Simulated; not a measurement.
CaC2: the effect of functional

Crystal: CaC2.

```
CELL_PARAMETERS angstrom
1.94440 1.12260 3.95387
-1.94440 1.12260 3.95387
0.00000 -2.24520 3.95387
ATOMIC_POSITIONS crystal
Ca 0.00000 0.00000 0.00000
C 0.44709 0.44709 0.44709
C 0.55292 0.55292 0.55292
```

The cell comes from a database or a generator and needn't be the stable form of this composition.

Alike in all runs:

```yaml
Program: an electronic-structure code
Task: projected density of states
Potentials_or_basis: built-in PAW
k_mesh: 5 × 5 × 5
Occupations: fermi-dirac, width 0.05 eV
Spin: no spin polarisation
```

Question: One run gave: gap on the mesh 2.90 eV; largest force 0.39 eV/Å. Which functional did it use?
A. PBEsol
B. PBE0
C. r2SCAN0
D. HSE06
E. LDA

Answer: E.

```csv
functional,cutoff,gap on the mesh (eV),largest force (eV/Å)
LDA,420 eV,2.90,0.39
PBEsol,420 eV,2.96,0.03
r2SCAN,500 eV,3.48,0.69
HSE06,420 eV,4.45,1.03
PBE0,420 eV,5.21,1.06
r2SCAN0,500 eV,5.47,1.47
```

Caveats: odd divisions of the mesh miss points on the zone boundary, where band edges often lie, so the gap on the mesh can be too wide; the PAW data sets come from PBE, with cores solved anew for the run's functional, which leaves a small shift of forces and pressure; the density of states is complete only up to the lowest level of the last band computed; forces of over 1 eV/Å show positions far from the minimum, so gaps and moduli don't describe the material at rest (some runs).

A k mesh can miss the band edges.

Not every run made on this cell is shown here.

Time and hardware: 6 timed runs behind this (inputs of 3 atoms) took 1.9 to 28 s of wall time each (median 12 s), on 2 threads of Arm Neoverse V1. Launch command: `dft run input.yaml --threads 2 --pin off --max-ram 5632MiB --backend cpu --events-out ev --progress --plain --runs-dir out`. The hosts were shared with other jobs. The program was a development build.
